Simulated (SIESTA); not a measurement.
The system is SrFeO3.

```xyz
5
Lattice="3.8288 0.0000 0.0000 0.0000 3.8288 0.0000 0.0000 0.0000 3.8288" Properties=species:S:1:pos:R:3 pbc="T T T"
Sr    0.0000    0.0000    0.0000
Fe    1.9144    1.9144    1.9144
O     1.9144    1.9144    0.0000
O     1.9144    0.0000    1.9144
O     0.0000    1.9144    1.9144
```

The cell is a database's computed one.

```yaml
Program: SIESTA 5.4.2
Task: single point
Functional: PBEsol
Potentials_or_basis: PseudoDojo 0.4 standard (PBEsol files)
Basis: DZP (energy shift 0.003 Ry; two zetas on semicore shells; d shell added on Sr)
Grid_cutoff: 800 Ry
Energy_shift: 0.003 Ry
k_mesh: 7 × 7 × 7
Occupations: fermi-dirac, width 0.05 eV
Spin: collinear spin, ferromagnetic start
Starting_moments: "[0.0, 3.0, 0.0, 0.0, 0.0] μB"
```

On this cell: pressure -3.0 GPa; largest force zero by symmetry; net moment 3.60 μB per cell; site moments Sr -0.01; Fe +2.98; O +0.21 μB; band gap on the k mesh none (metal or under the smearing width).

The same run follows on a disturbed copy (atoms moved at random, drawn with an rms of 0.05 Å):

```
Sr Fe O
1.0
     3.82881    0.00000    0.00000
     0.00000    3.82881    0.00000
     0.00000    0.00000    3.82881
Sr Fe O
1 1 3
Direct
  0.01622 0.99357 0.99312
  0.50337 0.49486 0.50026
  0.50995 0.50521 0.98487
  0.51667 0.00017 0.49086
  0.02066 0.50589 0.50526
```

Question: What changes?

Answer: The energy (extrapolated to zero smearing) moves by +8.7 meV/atom; pressure -2.4 GPa; largest force 0.680 eV/Å; net moment 3.54 μB per cell; site moments Sr -0.01; Fe +2.93; O +0.21, +0.20 μB; band gap on the k mesh none (metal or under the smearing width).

Forces on the atoms (eV/Å):
```
Sr  -0.122  0.115  0.070
Fe   0.413  0.135 -0.288
O    0.151 -0.150  0.646
O    0.037  0.071 -0.091
O   -0.483 -0.167 -0.338
```

Stress tensor (GPa, compression positive):
```
-2.12  0.00  0.13
 0.00 -2.81  0.05
 0.13  0.05 -2.25
```

Caveats: short orbitals over semicore shells can move pressures by several GPa; the basis of atomic orbitals isn't converged, which shifts pressures, moduli and gaps; a cell with one magnetic atom can't hold antiferromagnetic order, which such compounds often take; semilocal functionals often make such compounds metallic where correlation or magnetic order opens a gap, which also shifts bond lengths.

Of two timed runs behind this (PBEsol single point; inputs of 5 atoms), the shorter needed 6.1 min of wall time and the longer 6.3 min, on one thread of Intel Xeon Platinum 8375C (Ice Lake). Launch command: `siesta SrFeO3.fdf > SrFeO3.out 2>&1`. The hosts were shared, so the times are rough.
